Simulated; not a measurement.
# Al2O3 (Cmc2_1): notebook, part 2 of 2

Earlier steps stand in the parts before.

**4. Single point, PBE**

The input, input.yaml:

```yaml
crystal:
  lattice:
    - [4.83555843, -2.75216853, 0.0]
    - [4.83555843, 2.75216853, 0.0]
    - [0.0, 0.0, 4.92453293]
  atoms:
    - { symbol: Al, position: [0.00767102, 0.32863678, 0.93177223] }
    - { symbol: Al, position: [0.67136322, 0.99232898, 0.93177223] }
    - { symbol: Al, position: [0.32863678, 0.00767102, 0.43177223] }
    - { symbol: Al, position: [0.99232898, 0.67136322, 0.43177223] }
    - { symbol: O, position: [0.21910179, 0.78089821, 0.4891512] }
    - { symbol: O, position: [0.10106287, 0.34116399, 0.58752217] }
    - { symbol: O, position: [0.65883601, 0.89893713, 0.58752217] }
    - { symbol: O, position: [0.34116399, 0.10106287, 0.08752217] }
    - { symbol: O, position: [0.89893713, 0.65883601, 0.08752217] }
    - { symbol: O, position: [0.78089821, 0.21910179, 0.9891512] }
hamiltonian:
  xc: pbe
  pseudopotentials: { kind: paw }
kpoints:
  mp_grid: { grid: [6, 6, 6] }
scf:
  occupations: { method: fermi_dirac, width: 0.05 }
basis:
  ecutwfc: "350 eV"
output:
  forces: true
  stress: true
  eigenvalues: true
  write_density: true
  write_potential: true
  elf: true
  volumetric_format: npy
```

Potentials or basis: built-in PAW.

Launch:

```bash
$ dft run input.yaml --threads 4 --pin off --max-ram 11264MiB --backend cpu --events-out ev --progress --plain --runs-dir out
```

The program printed:

```text
Warning: basis.ecutwfc = 350 eV is below the records' recommended 420 eV, and the density's cutoff is lower with it unless basis.ecutrho_ratio is high enough to keep the records' density cutoff: compare with a run at a higher cutoff
Warning: RAYON_NUM_THREADS=4 ignored (pool sized by the plan → 4); use --threads N
Engine: dft, aarch64-unknown-linux-gnu
Pseudopotentials: kind: paw
Pseudopotential: Al, paw, valence charge 3, recommended cutoff 420 eV (normal), Al.paw
Pseudopotential: O, paw, valence charge 6, recommended cutoff 420 eV (normal), O.paw
Functional definition: PBE
  parameter kappa = 0.804
  parameter beta = 0.06672455060314922
  exchange = pbe_x(kappa = kappa, mu = beta*pi^2/3)
  correlation = pbe_c(beta = beta)
Crystal: 10 atoms, lattice volume = 131.074 Å³
Basis set: ecut = 350 eV, 1993 PW (Γ), exchange–correlation on 72×72×64 points (8 copies of the dense FFT grid, shifted against one another)
Bands: 34, of which v1, the nominal top of the filled ones, is band 24 counted from 1 (23 counted from 0)
Symmetry: 4 space group operations
Space group: Cmc21 (ITA 36), of the structure as read, at distance tolerance 5.1e-5 Å
k-points: 52 of 216 (time reversal used)
Non-local potential: Al, projectors of the file, l = 0: 2, l = 1: 2, l = 2: 1
Non-local potential: O, projectors of the file, l = 0: 2, l = 1: 2, l = 2: 1
PAW form: soft (Blöchl's): semilocal exchange-correlation on the pseudo side does not see the compensation charge
PAW one-centre angular grid: Al, 110 points (default); XC on 64 Gauss nodes
PAW one-centre angular grid: O, 110 points (default); XC on 64 Gauss nodes
Initial density: superposition of atomic densities (neutral atoms: chi_scale 0, normalization atom), corrected by the library's trained network
Initial wavefunctions: pseudopotential atomic-orbital guess
Functional: x = pbe(κ = 0.804, μ = 0.2195149727645171), c = pbe(β = 0.06672455060314922)
SCF iter   1: F=—  HF=-5568.572892 eV  |F-HF|=—  |Δ(HF+E_count)|=         —  Δρ=4.84e-3  dr2=5.74e-3  ethr=1.77e-3  ⟨swp⟩=6.7  Hψ=9115  notcnv=0  defer=43
preconditioner: auto → Resta (q_TF=auto, 2.308 Å⁻¹)  ε∞=3.1  [insulator: Δε(μ)=4.360 eV  Ē_g=15.568 eV  σ=0.050 eV  W_gap=1.00  n_scr=26 (ndim 8)  ℏωp=22.5 eV  f_vac=0.123  D(μ)=0.00/eV (n_scr^D=0)  ε∞_Penn≈3.1]
SCF iter   2: F=—  HF=-5568.578018 eV  |F-HF|=—  |Δ(HF+E_count)|=   5.13e-3  Δρ=2.28e-3  dr2=1.44e-3  ethr=1.20e-5  ⟨swp⟩=2.8  Hψ=3368  notcnv=0  defer=99
SCF iter   3: F=—  HF=-5568.580612 eV  |F-HF|=—  |Δ(HF+E_count)|=   2.59e-3  Δρ=5.97e-4  dr2=1.64e-4  ethr=3.00e-6  ⟨swp⟩=3.0  Hψ=2961  notcnv=0  defer=99
SCF iter   4: F=—  HF=-5568.580812 eV  |F-HF|=—  |Δ(HF+E_count)|=   2.00e-4  Δρ=1.20e-4  dr2=2.31e-5  ethr=3.42e-7  ⟨swp⟩=2.0  Hψ=2662  notcnv=0  defer=99
SCF iter   5: F=—  HF=-5568.580524 eV  |F-HF|=—  |Δ(HF+E_count)|=   2.88e-4  Δρ=6.98e-5  dr2=7.50e-6  ethr=4.80e-8  ⟨swp⟩=2.0  Hψ=2662  notcnv=0  defer=99
SCF iter   6: F=—  HF=-5568.580529 eV  |F-HF|=—  |Δ(HF+E_count)|=   5.01e-6  Δρ=1.62e-5  dr2=5.18e-7  ethr=1.56e-8  ⟨swp⟩=2.5  Hψ=2618  notcnv=0  defer=99
SCF iter   7: F=-5568.580530 eV  HF=-5568.580530 eV  |F-HF|=2.13e-8  |Δ(HF+E_count)|=   4.41e-7  Δρ=2.66e-6  dr2=1.54e-8  ethr=2.08e-10  ⟨swp⟩=14.2  Hψ=12841  notcnv=0
SCF 1 converged in 7 iterations: F = -5568.580530 eV  dr2 = 1.54e-8
SCF converged after 7 iterations
Free energy (F): -5568.580530 eV
Harris-Foulkes:  -5568.580530 eV  (|F-HF|=2.13e-8)
Internal energy: -5568.580530 eV  (E = F + TS)
E sigma→0 (E₀):  -5568.580530 eV
Fermi energy:    4.984680 eV
--- Per-component energies (eV) ---
  E_band       = -175.755790
  E_kinetic    = 1177.640836
  E_local      = -2956.608316  (includes V_loc(G=0)·N_el)
  E_nonlocal   = 323.535135
  E_hartree    = 1102.153166
  E_xc         = -609.664759
  E_vxc        = -690.811804  (∫ρ·V_xc dr)
  E_paw        = -2822.346769  (= ΣΔE_a)
  E_vpaw       = -233.839818  (= ΣTr[D̂ρ^β])
  E_aug_tail   = 0.020154  (compensation charges beyond the density's cutoff)
  E_ewald      = -1783.309977
  E_smearing   = -0.000000  (= −TS)
  E_closure    = -0.000000  (closes the sum)
  Σ components = -5568.580530   (vs F -5568.580530, Δ=0.00e0)
--- Forces (eV/Å), atoms counted from 1 ---
  atom   1  Al    -0.06583738     0.02060800    -0.02744882
  atom   2  Al     0.06583738     0.02060800    -0.02744882
  atom   3  Al    -0.06583738    -0.02060800    -0.02744882
  atom   4  Al     0.06583738    -0.02060800    -0.02744882
  atom   5  O      0.00000000    -0.14699071     0.10208110
  atom   6  O     -0.00423253     0.01310917    -0.02360682
  atom   7  O      0.00423253     0.01310917    -0.02360682
  atom   8  O     -0.00423253    -0.01310917    -0.02360682
  atom   9  O      0.00423253    -0.01310917    -0.02360682
  atom  10  O      0.00000000     0.14699071     0.10208110
  max |Σ_I F_I| component: 6.04e-5 eV/Å
--- Stress (GPa, compression-positive) ---
        4.638797       0.000000       0.000000
        0.000000       4.540521       0.000000
        0.000000       0.000000       4.658182
  P = ⅓ Tr σ = 4.6125 GPa (46.125 kbar)
--- Band table (eV; the first three rows and the last of 52) ---
  k-point 0: bands = ["-15.9141", "-14.7885", "-14.7616", "-14.6501", "-13.0770", "-13.0445", "-3.3875", "-3.1232", "-3.1137", "-1.8267", "-1.4853", "-1.3106", "-0.3932", "-0.3756", "-0.1993", "0.1923", "1.0050", "1.0402", "1.1839", "1.2841", "1.8700", "2.2463", "2.6765", "2.7188", "7.0635", "11.4100", "11.5705", "11.8894", "12.0693", "12.2601", "12.7681", "12.8393", "13.1102", "13.2075"]
  k-point 1: bands = ["-15.8478", "-14.8537", "-14.7765", "-14.6564", "-13.0726", "-13.0431", "-3.3019", "-3.2725", "-3.1725", "-1.7223", "-1.2740", "-1.2077", "-0.4499", "-0.3032", "-0.2520", "-0.0164", "1.0313", "1.0350", "1.1173", "1.1642", "1.9733", "2.2351", "2.6548", "2.6899", "7.4472", "11.3697", "11.5491", "11.5897", "11.7944", "12.3295", "12.4362", "12.6664", "13.0735", "13.4187"]
  k-point 2: bands = ["-15.6603", "-15.0905", "-14.7454", "-14.6759", "-13.0613", "-13.0430", "-3.5654", "-3.5262", "-2.5723", "-1.4630", "-1.2247", "-0.8830", "-0.6241", "-0.6007", "-0.3828", "-0.0418", "0.9997", "1.0092", "1.0520", "1.0842", "2.1708", "2.2606", "2.6153", "2.6205", "8.3681", "10.5698", "11.0762", "11.3351", "11.6952", "12.1664", "12.1845", "12.9168", "13.1590", "13.6902"]
  k-point 51: bands = ["-15.3303", "-15.3303", "-14.7252", "-14.7252", "-13.1362", "-13.1362", "-3.3076", "-3.3076", "-2.0155", "-2.0155", "-0.8611", "-0.8611", "-0.5455", "-0.5455", "-0.2613", "-0.2613", "0.3626", "0.3626", "1.3606", "1.3606", "1.9960", "1.9960", "2.4914", "2.4914", "10.4535", "10.4535", "10.8606", "10.8606", "11.3212", "11.3212", "12.6471", "12.6471", "13.8419", "13.8419"]
```

It took 4.6 s on 4 threads of Arm Neoverse V2, shared host; peak memory 0.44 GiB.

What came out:

```yaml
Free_energy: -5568.5805 eV
Pressure: 4.6 GPa
Largest_force: 0.179 eV/Å
Band_gap_on_the_k_mesh: 4.34 eV, direct
```

Forces on the atoms (eV/Å):
```
Al  -0.066  0.021 -0.027
Al   0.066  0.021 -0.027
Al  -0.066 -0.021 -0.027
Al   0.066 -0.021 -0.027
O    0.000 -0.147  0.102
O   -0.004  0.013 -0.024
O    0.004  0.013 -0.024
O   -0.004 -0.013 -0.024
O    0.004 -0.013 -0.024
O    0.000  0.147  0.102
```

Stress tensor (GPa, compression positive):
```
4.64 0.00 0.00
0.00 4.54 0.00
0.00 0.00 4.66
```

Levels at points of the mesh, in eV from the valence-band top:
```csv
k point,band 20,band 21,band 22,band 23,band 24,band 25,band 26,band 27,band 28,band 29
"(0.00, 0.00, 0.00)",-1.43,-0.85,-0.47,-0.04,0.00,4.34,8.69,8.85,9.17,9.35
"(0.00, 0.00, -0.50)",-1.63,-0.44,-0.44,-0.14,-0.14,6.77,6.77,8.21,8.21,9.13
"(0.00, -0.50, 0.00)",-1.67,-0.66,-0.43,-0.23,-0.21,6.55,6.99,8.83,9.15,9.43
"(0.00, -0.50, -0.50)",-1.94,-0.47,-0.47,-0.11,-0.11,7.69,7.69,8.29,8.29,8.52
"(-0.50, -0.50, 0.00)",-1.17,-0.91,-0.61,-0.22,-0.20,6.18,7.23,8.72,8.84,9.11
"(-0.50, -0.50, -0.50)",-1.36,-0.72,-0.72,-0.23,-0.23,7.73,7.73,8.14,8.14,8.60
```

Caveat: the pressure holds a Pulay correction of +5.5 GPa for the finite cutoff; the cutoff lies under the one recommended for these potentials. A k mesh can miss the band edges.

**5. Single point, PBE**

Changes to input.yaml since step 4:

```diff
@@ -20,7 +20,5 @@
 kpoints:
-  mp_grid: { grid: [6, 6, 6] }
+  mp_grid: { grid: [4, 4, 4] }
 scf:
   occupations: { method: fermi_dirac, width: 0.05 }
-basis:
-  ecutwfc: "350 eV"
 output:
@@ -29,5 +27 @@
   eigenvalues: true
-  write_density: true
-  write_potential: true
-  elf: true
-  volumetric_format: npy
```

Launch:

```bash
$ dft run input.yaml --threads 4 --pin off --max-ram 11264MiB --backend cpu --events-out ev --progress --plain --runs-dir out
```

Run time: 1.6 s. Hardware: 4 threads of Arm Neoverse V2, shared host; peak memory 0.4 GiB.

It converged, with:

```
Free energy            : -5569.1048 eV
Pressure               : 4.6 GPa
Largest force          : 0.172 eV/Å
Band gap on the k mesh : 4.35 eV, direct
```

Forces on the atoms (eV/Å):
```
Al  -0.081  0.026 -0.025
Al   0.081  0.026 -0.025
Al  -0.081 -0.026 -0.025
Al   0.081 -0.026 -0.025
O    0.000 -0.140  0.100
O   -0.001  0.011 -0.025
O    0.001  0.011 -0.025
O   -0.001 -0.011 -0.025
O    0.001 -0.011 -0.025
O    0.000  0.140  0.100
```

Stress tensor (GPa, compression positive):
```
4.61 0.00 0.00
0.00 4.54 0.00
0.00 0.00 4.70
```

Levels at points of the mesh, in eV from the valence-band top:
| k point | band 21 | band 22 | band 23 | band 24 | band 25 | band 26 | band 27 | band 28 |
| --- | --- | --- | --- | --- | --- | --- | --- | --- |
| (0.00, 0.00, 0.00) | -0.85 | -0.47 | -0.04 | 0.00 | 4.35 | 8.69 | 8.85 | 9.17 |
| (0.00, 0.00, -0.50) | -0.44 | -0.44 | -0.14 | -0.14 | 6.77 | 6.77 | 8.21 | 8.21 |
| (0.00, -0.50, 0.00) | -0.66 | -0.43 | -0.23 | -0.21 | 6.55 | 6.99 | 8.82 | 9.14 |
| (0.00, -0.50, -0.50) | -0.47 | -0.47 | -0.12 | -0.12 | 7.69 | 7.69 | 8.29 | 8.29 |
| (-0.50, -0.50, 0.00) | -0.91 | -0.61 | -0.22 | -0.20 | 6.19 | 7.23 | 8.71 | 8.84 |
| (-0.50, -0.50, -0.50) | -0.73 | -0.73 | -0.23 | -0.23 | 7.74 | 7.74 | 8.14 | 8.14 |

Caveat: the pressure holds a Pulay correction of +0.5 GPa for the finite cutoff. Expect the measured gap to be larger: semilocal functionals such as PBE lack the derivative discontinuity.

**6. Overview**

| task | level | cell | k mesh | cutoff (eV) | gap on the mesh (eV) | pressure (GPa) | relaxed volume (Å³/atom) | largest force (eV/Å) |
| --- | --- | --- | --- | --- | --- | --- | --- | --- |
| relaxation of cell and atoms | RPBE | relaxed | 6 × 6 × 6 | 420 | 4.20 | 0.0 | 13.89 | - |
| relaxation of cell and atoms | r2SCAN+D3(BJ) | relaxed | 6 × 6 × 6 | 500 | 5.03 | 0.0 | 12.99 | - |
| single point | PBE | as given | 6 × 6 × 6 | 350 | 4.34 | 4.6 | - | 0.18 |
| single point | PBE | as given | 4 × 4 × 4 | 420 | 4.35 | 4.6 | - | 0.17 |

Alike in all rows: potentials or basis built-in PAW; no spin polarisation; smearing fermi-dirac 0.05 eV.

Caveats: the plane-wave basis is chosen anew once the cell has moved, so the energies of steps on either side of that aren't comparable (some runs); the PAW data sets come from PBE, with cores solved anew for the run's functional, which leaves a small shift of forces and pressure (some runs); the dispersion damping was fitted for another functional or another form of the correction (some runs); the pressure holds a Pulay correction of +5.5 GPa for the finite cutoff (some runs); the cutoff lies under the one recommended for these potentials (some runs).

Absolute energies hang on the potentials; compare differences alone.
